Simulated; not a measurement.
## Energy, volume and coordination in SnSe2

Level of theory: DFT PBE, scalar-relativistic, plane waves, PAW. Settings: cutoff 420 eV, Γ-centred meshes spaced at most about 0.3 Å⁻¹, and about 0.25 Å⁻¹ or finer for metals (2π included), Gaussian smearing. No spin polarisation.

These are static total energies at zero pressure. Rows are sorted by volume; energies count from the lowest form computed. Coordination counts Se atoms around Sn (those within 1.25 times the shortest such distance or 1.15 times the sum of covalent radii; the shortest distance is added where it is long for a bond). The table shows 5 of 7 forms computed.

| row | form | source | atoms | coordination | V (Å³/atom) | gap on mesh (eV) | ΔE (meV/atom) |
| --- | --- | --- | --- | --- | --- | --- | --- |
| 1 | P6mm | invented | 6 | Sn 9 from 3.2 Å | 25.9 | 0 | ? |
| 2 | P4/mmm | invented | 3 | Sn 2 | 26.4 | 0 | 400 |
| 3 | cadmium iodide type, P-3m1 | COD | 3 | Sn 6 | 30.2 | 0.70 | 0 |
| 4 | Fmmm | invented | 3 | Sn 4 | 30.8 | 0 | 354 |
| 5 | P4/mmm | invented | 3 | Sn 4 | 57.9 | 0 | 697 |

The cell of row 1:

```cif
data_structure
_symmetry_space_group_name_H-M 'P6mm'
_symmetry_Int_Tables_number 183
_cell_length_a 5.5443
_cell_length_b 5.5443
_cell_length_c 5.8322
_cell_angle_alpha 90.000
_cell_angle_beta 90.000
_cell_angle_gamma 120.000
_cell_volume 155.26
loop_
_atom_site_label
_atom_site_type_symbol
_atom_site_symmetry_multiplicity
_atom_site_Wyckoff_symbol
_atom_site_fract_x
_atom_site_fract_y
_atom_site_fract_z
_atom_site_occupancy
Sn1 Sn 2 b 0.33333 0.66667 0.91603 1
Se1 Se 3 c 0.50000 0.00000 0.38672 1
Se2 Se 1 a 0.00000 0.00000 0.87628 1
```

Problem. Estimate the missing energy, and say where the row ranks.

Solution. 0.40 eV/atom, which puts it level, within the accuracy, with row 2 and below row 5. Counting Se atoms around Sn, row 1 has Sn 9 from 3.2 Å and the lowest form (row 3) has Sn 6.

The lowest form is a structure that the Crystallography Open Database (COD) lists.

For metals, differences of a few meV/atom aren't resolved. Weakly bound directions are ill-defined at this level, which has no dispersion term (P-3m1, Fmmm, P4/mmm at 26.4 Å³/atom, P4/mmm at 57.9 Å³/atom), and this can change margins and order among such cells. Kohn–Sham gaps at this level usually fall short of measured ones. The zero gap of Fmmm, P4/mmm at 57.9 Å³/atom may come from the functional, which often closes small gaps. Cells relaxed within their symmetry can be saddle points. Some candidate types were left out of the draw beforehand, so a known form may be missing.
